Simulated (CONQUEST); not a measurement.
GaSb:

```
Sb Ga
1.0
     4.32608    0.00000    0.00000
     0.00000    4.32608    0.00000
     0.00000    0.00000    6.11800
Sb Ga
2 2
Direct
  0.00000 0.50000 0.25000
  0.50000 0.00000 0.75000
  0.00000 0.00000 0.00000
  0.50000 0.50000 0.50000
```

```yaml
Program: CONQUEST 1.3
Task: single point
Functional: PBE
Potentials_or_basis: PseudoDojo NC PBE, SZ, grid cutoff 120 Ha
k_mesh: 6 × 6 × 5
Occupations: fermi-dirac, width 0.05 eV
Spin: no spin polarisation
```

On this cell: pressure 5.6 GPa; largest force zero by symmetry; band gap on the k mesh 0.27 eV.

The same run follows on a disturbed copy (atoms moved at random, drawn with an rms of 0.05 Å):

```
Sb Ga
1.0
     4.32608    0.00000    0.00000
     0.00000    4.32608    0.00000
     0.00000    0.00000    6.11800
Sb Ga
2 2
Direct
  0.49801 0.00391 0.74559
  0.99801 0.50391 0.24559
  0.00478 0.99357 0.00356
  0.50478 0.49357 0.50356
```

Question: What does the disturbed cell give?

Answer: The energy moves by +14.8 meV/atom; pressure 5.8 GPa; largest force 0.826 eV/Å; band gap on the k mesh 0.05 eV.

Forces on the atoms (eV/Å):
```
Sb   0.273 -0.549  0.549
Sb   0.273 -0.549  0.549
Ga  -0.275  0.557 -0.544
Ga  -0.275  0.557 -0.544
```

Caveats: the atomic basis is small; spin-orbit coupling is left out, which moves the levels of the heavy elements; the basis of atomic orbitals isn't converged, which shifts pressures, moduli and gaps; an odd mesh through Γ misses points on the zone boundary, where band edges often lie (some runs); the run breaks the cell's symmetry a little (some runs); the box holds several primitive cells, so bands are folded and the points are those of the box's own zone (some runs).

Two timed runs behind this (PBE single point) took 16 s of wall time each, on one thread of Intel Xeon 6975P-C (Granite Rapids). Launch command: `Conquest`. The hosts were shared with other jobs.
